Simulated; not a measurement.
# Ni3Sn (Fm-3m): notebook

One crystal, Ni3Sn, is run at these levels: PBEsol, RPBE; tasks: single point.

All numbers are computed with an electronic-structure code; they aren't measurements. Logs are shortened: lines on timing, memory, paths and dates and some standing lists are left out, and cuts for length are marked.

### Step 1. The crystal as given

The structure is cubic, space group Fm-3m (No. 225). The conventional cell has a = 5.980 Å, b = 5.980 Å, c = 5.980 Å, α = 90.00°, β = 90.00°, γ = 90.00°. Sn (site symmetry m-3m) is surrounded by 8 Ni at 2.59 Å. Ni (site symmetry -43m) is surrounded by 4 Sn at 2.59 Å and 4 Ni at 2.59 Å. Ni (site symmetry m-3m) has 8 Ni at 2.59 Å as nearest neighbours.

### Step 2. Single point, PBEsol, collinear spin, ferromagnetic start

The input, input.yaml:

```yaml
crystal:
  lattice:
    - [0.0, 2.99, 2.99]
    - [2.99, 0.0, 2.99]
    - [2.99, 2.99, 0.0]
  atoms:
    - { symbol: Sn, position: [0.0, 0.0, 0.0] }
    - { symbol: Ni, position: [0.75, 0.75, 0.75], spin: 1.0 }
    - { symbol: Ni, position: [0.25, 0.25, 0.25], spin: 1.0 }
    - { symbol: Ni, position: [0.5, 0.5, 0.5], spin: 1.0 }
hamiltonian:
  xc: pbesol
  pseudopotentials: { kind: paw }
magnetization:
  spin_polarized: true
kpoints:
  mp_grid: { grid: [8, 8, 8] }
scf:
  occupations: { method: gaussian, width: 0.1 }
output:
  forces: true
  stress: true
  eigenvalues: true
```

Potentials or basis: built-in PAW.

Started as:

```bash
$ dft run input.yaml --threads 2 --pin off --max-ram 5632MiB --backend cpu --events-out ev --progress --plain --runs-dir out
```

Log:

```text
Warning: RAYON_NUM_THREADS=2 ignored (pool sized by the plan → 2); use --threads N
Engine: dft, aarch64-unknown-linux-gnu
Pseudopotentials: kind: paw
Pseudopotential: Sn, paw, valence charge 14, recommended cutoff 420 eV (normal), Sn.paw
Pseudopotential: Ni, paw, valence charge 18, recommended cutoff 420 eV (normal), Ni.paw
Functional definition: PBEsol
  exchange = pbesol_x
  correlation = pbesol_c
Crystal: 4 atoms, lattice volume = 53.462 Å³
Basis set: ecut = 420 eV, 1037 PW (Γ), exchange–correlation on 60×60×60 points (8 copies of the dense FFT grid, shifted against one another)
Bands: 43, of which v1, the nominal top of the filled ones, is band 34 counted from 1 (33 counted from 0)
Symmetry: 48 space group operations
Space group: Fm-3m (ITA 225), of the structure as read, at distance tolerance 3.8e-5 Å
Magnetic group: BNS 225.116 (UNI 1618), of the structure as read, at distance tolerance 3.8e-5 Å
k-points: 29 of 512
Non-local potential: Sn, projectors of the file, l = 0: 2, l = 1: 2, l = 2: 2, l = 3: 2
Non-local potential: Ni, projectors of the file, l = 0: 3, l = 1: 2, l = 2: 3, l = 3: 1
PAW form: soft (Blöchl's): semilocal exchange-correlation on the pseudo side does not see the compensation charge
PAW frozen core: Sn, regenerated for the run's functional, and the local potential with it (the file was generated under x = pbe(κ = 0.804, μ = 0.2195149727645171), c = pbe(β = 0.06672455060314922))
PAW frozen core: Ni, regenerated for the run's functional, and the local potential with it (the file was generated under x = pbe(κ = 0.804, μ = 0.2195149727645171), c = pbe(β = 0.06672455060314922))
PAW one-centre angular grid: Sn, 590 points (default); XC on 64 Gauss nodes
PAW one-centre angular grid: Ni, 590 points (default); XC on 64 Gauss nodes
Initial density: superposition of atomic densities (chi_scale 0.1, normalization cell)
Starting moments: Σ|m| = 3 μB on 3 of 4 sites
Initial wavefunctions: pseudopotential atomic-orbital guess
Functional: x = pbesol(κ = 0.804, μ = 0.12345679012345678), c = pbesol(β = 0.046)
iter 1 solved again at ethr=8.88e-4 eV; its pass at ethr=3.10e-3 eV (dr2=6.04e-1 eV) is discarded
SCF iter   1: F=—  HF=-23360.754155 eV  |F-HF|=—  |Δ(HF+E_count)|=         —  Δρ=7.84e-2 (↑7.84e-2 ↓6.83e-2)  dr2=6.07e-1  dr2_m=2.50e0  M=0.904 μB ∫|m|=1.018 μB  β_m=0.30  ethr=8.88e-4  ⟨swp⟩=1.3  Hψ=11650  notcnv=0
Mixer restart at iter 1: flushing history
preconditioner: auto → Kerker (q_TF=auto, 2.840 Å⁻¹)  [metal: Δε(μ)=0.010 eV  Ē_g=11.986 eV  σ=0.100 eV  W_gap=0.05  n_scr=14 (ndim 8)  ℏωp=33.7 eV  f_vac=0.000  D(μ)=4.75/eV (n_scr^D=58)]
spin=Collinear: Kerker preconditioning applied to the charge; magnetization (m = ρ↑ − ρ↓) channel mixes plain (no charge-response kernel on spin).
SCF iter   2: F=—  HF=-23361.943619 eV  |F-HF|=—  |Δ(HF+E_count)|=    1.19e0  Δρ=7.97e-2 (↑4.83e-2 ↓7.97e-2)  dr2=8.99e-1  dr2_m=1.93e0  M=0.606 μB ∫|m|=0.706 μB  β_m=0.65  ethr=8.88e-4  ⟨swp⟩=2.4  Hψ=3582  notcnv=0
SCF iter   3: F=—  HF=-23364.469888 eV  |F-HF|=—  |Δ(HF+E_count)|=    2.53e0  Δρ=5.11e-2 (↑2.36e-2 ↓5.11e-2)  dr2=7.17e-1  dr2_m=6.44e-1  M=0.320 μB ∫|m|=0.384 μB  β_m=0.82  ethr=8.88e-4  ⟨swp⟩=3.3  Hψ=4661  notcnv=0  defer=42
SCF iter   4: F=—  HF=-23365.329649 eV  |F-HF|=—  |Δ(HF+E_count)|=   8.60e-1  Δρ=2.06e-2 (↑1.57e-2 ↓2.06e-2)  dr2=5.80e-1  dr2_m=4.25e-3  M=0.025 μB ∫|m|=0.044 μB  β_m=0.76  ethr=8.88e-4  ⟨swp⟩=2.8  Hψ=4007  notcnv=0  defer=160
SCF iter   5: F=—  HF=-23365.226037 eV  |F-HF|=—  |Δ(HF+E_count)|=   1.04e-1  Δρ=1.11e-2 (↑1.11e-2 ↓9.04e-3)  dr2=1.14e-1  dr2_m=9.50e-3  M=0.037 μB ∫|m|=0.049 μB  β_m=0.65  ethr=8.52e-4  ⟨swp⟩=2.3  Hψ=3816  notcnv=0  defer=159
SCF iter   6: F=—  HF=-23365.206184 eV  |F-HF|=—  |Δ(HF+E_count)|=   1.99e-2  Δρ=7.44e-3 (↑7.44e-3 ↓4.49e-3)  dr2=3.57e-2  dr2_m=1.66e-3  M=0.024 μB ∫|m|=0.032 μB  β_m=0.82  ethr=1.68e-4  ⟨swp⟩=2.0  Hψ=4077  notcnv=0  defer=158
SCF iter   7: F=—  HF=-23365.209249 eV  |F-HF|=—  |Δ(HF+E_count)|=   3.07e-3  Δρ=6.53e-3 (↑3.61e-3 ↓6.53e-3)  dr2=3.20e-2  dr2_m=1.26e-3  M=-0.019 μB ∫|m|=0.022 μB  β_m=0.91  ethr=5.25e-5  ⟨swp⟩=2.0  Hψ=3139  notcnv=0  defer=158
SCF iter   8: F=—  HF=-23365.212195 eV  |F-HF|=—  |Δ(HF+E_count)|=   2.95e-3  Δρ=2.15e-3 (↑8.13e-4 ↓2.15e-3)  dr2=9.75e-4  dr2_m=9.59e-4  M=-0.015 μB ∫|m|=0.017 μB  β_m=0.96  ethr=4.70e-5  ⟨swp⟩=2.0  Hψ=3531  notcnv=0  defer=158
SCF iter   9: F=—  HF=-23365.212462 eV  |F-HF|=—  |Δ(HF+E_count)|=   2.68e-4  Δρ=5.45e-4 (↑5.45e-4 ↓4.49e-4)  dr2=4.16e-4  dr2_m=1.43e-6  M=-0.001 μB ∫|m|=0.001 μB  β_m=0.98  ethr=1.43e-6  ⟨swp⟩=2.0  Hψ=3747  notcnv=0  defer=158
SCF iter  10: F=—  HF=-23365.212461 eV  |F-HF|=—  |Δ(HF+E_count)|=   1.36e-6  Δρ=2.47e-4 (↑2.23e-4 ↓2.47e-4)  dr2=8.95e-5  dr2_m=9.22e-8  M=0.000 μB ∫|m|=0.000 μB  β_m=0.99  ethr=6.12e-7  ⟨swp⟩=1.7  Hψ=2835  notcnv=0  defer=158
SCF iter  11: F=—  HF=-23365.212450 eV  |F-HF|=—  |Δ(HF+E_count)|=   1.11e-5  Δρ=2.00e-5 (↑2.00e-5 ↓1.39e-5)  dr2=3.36e-7  dr2_m=6.43e-8  M=0.000 μB ∫|m|=0.000 μB  β_m=0.92  ethr=1.32e-7  ⟨swp⟩=2.0  Hψ=3220  notcnv=0  defer=158
SCF iter  12: F=—  HF=-23365.212450 eV  |F-HF|=—  |Δ(HF+E_count)|=   1.15e-7  Δρ=2.87e-5 (↑2.87e-5 ↓2.53e-5)  dr2=1.12e-6  dr2_m=2.89e-9  M=0.000 μB ∫|m|=0.000 μB  β_m=0.92  ethr=4.94e-10  ⟨swp⟩=2.1  Hψ=4383  notcnv=0  defer=158
SCF iter  13: F=—  HF=-23365.212450 eV  |F-HF|=—  |Δ(HF+E_count)|=   3.82e-8  Δρ=1.32e-5 (↑1.32e-5 ↓1.24e-5)  dr2=2.47e-7  dr2_m=2.20e-10  M=0.000 μB ∫|m|=0.000 μB  β_m=0.70  ethr=4.94e-10  ⟨swp⟩=2.0  Hψ=3330  notcnv=0  defer=158
SCF iter  14: F=—  HF=-23365.212450 eV  |F-HF|=—  |Δ(HF+E_count)|=   3.69e-8  Δρ=1.67e-6 (↑1.31e-6 ↓1.67e-6)  dr2=2.65e-9  dr2_m=1.72e-10  M=0.000 μB ∫|m|=0.000 μB  β_m=0.85  ethr=3.63e-10  ⟨swp⟩=2.0  Hψ=3190  notcnv=0  defer=158
SCF iter  15: F=-23365.212450 eV  HF=-23365.212450 eV  |F-HF|=2.66e-9  |Δ(HF+E_count)|=   1.36e-9  Δρ=1.32e-6 (↑1.32e-6 ↓1.28e-6)  dr2=2.91e-9  dr2_m=7.97e-12  M=0.000 μB ∫|m|=0.000 μB  ethr=3.90e-12  ⟨swp⟩=7.0  Hψ=10056  notcnv=0
SCF 1 converged in 15 iterations: F = -23365.212450 eV  dr2 = 2.91e-9
WARN: the starting moments were not kept: the SCF closed with an absolute magnetisation of 6.2e-6 μB, where they sum to 3 μB in size (3 sites). That is at most 0.1 of that sum. Measured as dr2_m measures the in/out step, that magnetisation stands 5.1e-11 eV from none, at or under the dr2_threshold of 1.0e-7 eV: it is no larger than a step whose dr2_m would equal this threshold. The system may hold no moment; this SCF shows only that its start led to no more than that. To try another start: raise the starting moments (crystal.atoms[].spin, magnetization.per_species, magnetization.initial_magnetization, or on a non-collinear deck that types none of these the spinor_matrix: blocks that start its atoms; where the total moment is fixed, keep their sum and leave initial_magnetization as it is; typed ones take the place of any that the run laid by itself, positive ones on a crystal's lanthanoids without a Hubbard term where scf.initial_density.shell_occupations: [] is typed) or, if the notice of its spin-set hold's release reads "site moments contracting" or "site moments show no strong build", lengthen the hold (scf.mixing.spin_hold: { on: { confirm: 4 } }). Each may lead to a state that holds a moment. A second SCF, from the converged charge density, with the starting moments and any scf.initial_density.shell_occupations laid on it anew, would have followed, and was not run: the deck does not ask for one (magnetization.retry_lost_moments is false, the default). To let it run, set magnetization.retry_lost_moments: true and run the deck again, where that key's refused combinations let it; where memory then withholds it, that run's warning says so.
SCF converged after 15 iterations
Magnetization: 0.0000 μB (34.0000 up, 34.0000 down)
Absolute magnetization: 0.0000 μB (∫|ρ↑−ρ↓|, with the PAW one-centre terms)
Spin contamination: 0.0000 ħ² per cell (⟨S²⟩ above its minimum at these occupations)
Per-site moments (μB) at R_I (Å): [(-4.645200782429296e-8, 1.068134082392632), (7.328587921219936e-7, 1.068134082392632), (7.328587920906233e-7, 1.068134082392632), (4.16712772950386e-6, 1.068134082392632)]
Free energy (F): -23365.212450 eV
Harris-Foulkes:  -23365.212450 eV  (|F-HF|=2.66e-9)
Internal energy: -23365.192828 eV  (E = F + TS)
E sigma→0 (E₀):  -23365.202639 eV
Entropy (-TS):   -0.019622 eV (-4.906 meV/atom)
Fermi energy:    16.585232 eV
--- Per-component energies (eV) ---
  E_band       = -911.920860
  E_kinetic    = 1042.299081
  E_local      = -11775.620537  (includes V_loc(G=0)·N_el)
  E_nonlocal   = 1897.544238
  E_hartree    = 5154.208437
  E_xc         = -630.405509
  E_vxc        = -422.375904  (∫ρ·V_xc dr)
  E_paw        = -8870.619665  (= ΣΔE_a)
  E_vpaw       = -1962.192554  (= ΣTr[D̂ρ^β])
  E_aug_tail   = 0.001453  (compensation charges beyond the density's cutoff)
  E_ewald      = -10183.477033
  E_core_change = 0.876706  (= ΣΔE_core)
  E_smearing   = -0.019622  (= −TS)
  E_closure    = 0.000000  (closes the sum)
  Σ components = -23365.212450   (vs F -23365.212450, Δ=0.00e0)
--- Forces (eV/Å), atoms counted from 1 ---
  atom   1  Sn    -0.00000000     0.00000000     0.00000000
  atom   2  Ni    -0.00000000    -0.00000000     0.00000000
  atom   3  Ni    -0.00000000     0.00000000     0.00000000
  atom   4  Ni     0.00000000    -0.00000000    -0.00000000
  max |Σ_I F_I| component: 5.55e-17 eV/Å
--- Stress (GPa, compression-positive) ---
      -10.733865      -0.000000       0.000000
       -0.000000     -10.733865       0.000000
        0.000000       0.000000     -10.733865
  P = ⅓ Tr σ = -10.7339 GPa (-107.339 kbar)
--- Band table (eV; the first three rows and the last of 58) ---
  k-point 0 ↑: bands = ["-85.9212", "-85.9185", "-85.6762", "-46.4912", "-46.4912", "-46.4912", "-46.4825", "-46.4825", "-46.4825", "-46.2320", "-46.2320", "-46.2320", "-4.5694", "-4.5694", "-4.5694", "-4.5109", "-4.5109", "5.5914", "13.2015", "13.2015", "13.2015", "13.7201", "13.7201", "14.5850", "14.5850", "14.5850", "15.7743", "15.7743", "15.7743", "15.9725", "15.9725", "16.0562", "16.0562", "19.7706", "20.5277", "20.5277", "20.5277", "21.6426", "21.6426", "21.6426", "22.9350", "23.3214", "23.3214"]
  k-point 1 ↑: bands = ["-85.9211", "-85.9186", "-85.6762", "-46.4917", "-46.4910", "-46.4910", "-46.4828", "-46.4828", "-46.4818", "-46.2322", "-46.2318", "-46.2318", "-4.5695", "-4.5678", "-4.5678", "-4.5102", "-4.5102", "5.7877", "12.9353", "13.1728", "13.1728", "13.8323", "13.8323", "14.5374", "14.5578", "14.5578", "15.5410", "15.6510", "15.6510", "16.0135", "16.0135", "16.0418", "16.0418", "18.7519", "20.1817", "20.1817", "20.2646", "21.8597", "21.8597", "22.0146", "23.1444", "23.4168", "23.4168"]
  k-point 2 ↑: bands = ["-85.9207", "-85.9188", "-85.6763", "-46.4918", "-46.4906", "-46.4906", "-46.4837", "-46.4837", "-46.4815", "-46.2327", "-46.2314", "-46.2314", "-4.5699", "-4.5642", "-4.5642", "-4.5083", "-4.5083", "6.3588", "12.0756", "13.1460", "13.1460", "14.0626", "14.0626", "14.3299", "14.5097", "14.5097", "15.2128", "15.4190", "15.4190", "15.9859", "15.9859", "16.0528", "16.0528", "17.4591", "19.8075", "19.8075", "19.9599", "21.4251", "21.4251", "22.4407", "23.9468", "24.5072", "24.5072"]
  k-point 28 ↓: bands = ["-85.9197", "-85.9197", "-85.6765", "-46.4989", "-46.4928", "-46.4882", "-46.4882", "-46.4775", "-46.4774", "-46.2325", "-46.2325", "-46.2296", "-4.5665", "-4.5665", "-4.5468", "-4.5152", "-4.5000", "8.6065", "11.5267", "11.5267", "12.4014", "13.8820", "14.3336", "14.3336", "14.4978", "14.8389", "14.8389", "15.1096", "15.3612", "15.8686", "15.9345", "15.9504", "15.9504", "16.2459", "16.2459", "16.3010", "22.1403", "22.5815", "23.0764", "23.0764", "28.7672", "28.7672", "29.5568"]
```

Run time: 8 s. Hardware: 2 threads of Arm Neoverse V2, shared host; peak memory 0.44 GiB.

Results:

| Property | Result |
| --- | --- |
| Free energy | -23365.2125 eV |
| Pressure | -10.7 GPa |
| Band gap on the k mesh | none (metal or under the smearing width) |
| Net moment | 0.00 μB per cell |
| Absolute moment | 0.00 μB per cell |

Levels at points of the mesh, in eV from the Fermi level:
Spin up:
```csv
k point,band 31,band 32,band 33,band 34,band 35,band 36,band 37,band 38
"(0.00, 0.00, 0.00)",-0.61,-0.53,-0.53,3.19,3.94,3.94,3.94,5.06
"(0.00, 0.00, -0.50)",-0.66,-0.57,-0.57,-0.37,3.12,3.12,3.21,3.90
"(0.00, -0.50, -0.50)",-0.74,-0.64,-0.57,-0.37,-0.37,-0.35,2.69,3.45
```
Spin down:
```tsv
k point	band 30	band 31	band 32	band 33	band 34	band 35	band 36	band 37	band 38	band 39
(0.00, 0.00, 0.00)	-0.61	-0.61	-0.53	-0.53	3.19	3.94	3.94	3.94	5.06	5.06
(0.00, 0.00, -0.50)	-0.66	-0.66	-0.57	-0.57	-0.37	3.12	3.12	3.21	3.90	3.90
(0.00, -0.50, -0.50)	-1.07	-0.74	-0.64	-0.57	-0.37	-0.37	-0.35	2.69	3.45	11.40
```

Caveat: the PAW data sets come from PBE, with cores solved anew for the run's functional, which leaves a small shift of forces and pressure; the starting moments weren't kept.

### Step 3. Single point, RPBE, collinear spin, ferromagnetic start

Changes to input.yaml since step 2:

```diff
@@ -11,3 +11,3 @@
 hamiltonian:
-  xc: pbesol
+  xc: rpbe
   pseudopotentials: { kind: paw }
@@ -18,3 +18,3 @@
 scf:
-  occupations: { method: gaussian, width: 0.1 }
+  occupations: { method: gaussian, width: 0.05 }
 output:
@@ -23 +23,5 @@
   eigenvalues: true
+  write_density: true
+  write_potential: true
+  elf: true
+  volumetric_format: npy
```

Potentials or basis: built-in PAW.

Started as:

```bash
$ dft run input.yaml --threads 2 --pin off --max-ram 5632MiB --backend cpu --events-out ev --progress --plain --runs-dir out
```

Wall time 10 s (2 threads of Arm Neoverse V2, shared host); peak memory 0.45 GiB.

It converged, with:

| Quantity | Value |
| --- | --- |
| Free energy | -23567.4127 eV |
| Pressure | 1.0 GPa |
| Band gap on the k mesh | none (metal or under the smearing width) |
| Net moment | 0.00 μB per cell |
| Absolute moment | 0.00 μB per cell |

Levels at points of the mesh, in eV from the Fermi level:
Spin up:
```
             k point  band 32  band 33  band 34  band 35  band 36  band 37
  (0.00, 0.00, 0.00)    -0.54    -0.54     3.32     3.96     3.96     3.96
 (0.00, 0.00, -0.50)    -0.56    -0.56    -0.35     3.13     3.13     3.29
(0.00, -0.50, -0.50)    -0.64    -0.57    -0.36    -0.36    -0.34     2.73
```
Spin down:
```tsv
k point	band 31	band 32	band 33	band 34	band 35	band 36	band 37	band 38
(0.00, 0.00, 0.00)	-0.61	-0.54	-0.54	3.32	3.96	3.96	3.96	5.05
(0.00, 0.00, -0.50)	-0.66	-0.56	-0.56	-0.35	3.13	3.13	3.29	3.91
(0.00, -0.50, -0.50)	-0.73	-0.64	-0.57	-0.36	-0.36	-0.34	2.73	3.48
```

Caveat: the PAW data sets come from PBE, with cores solved anew for the run's functional, which leaves a small shift of forces and pressure; the starting moments weren't kept.
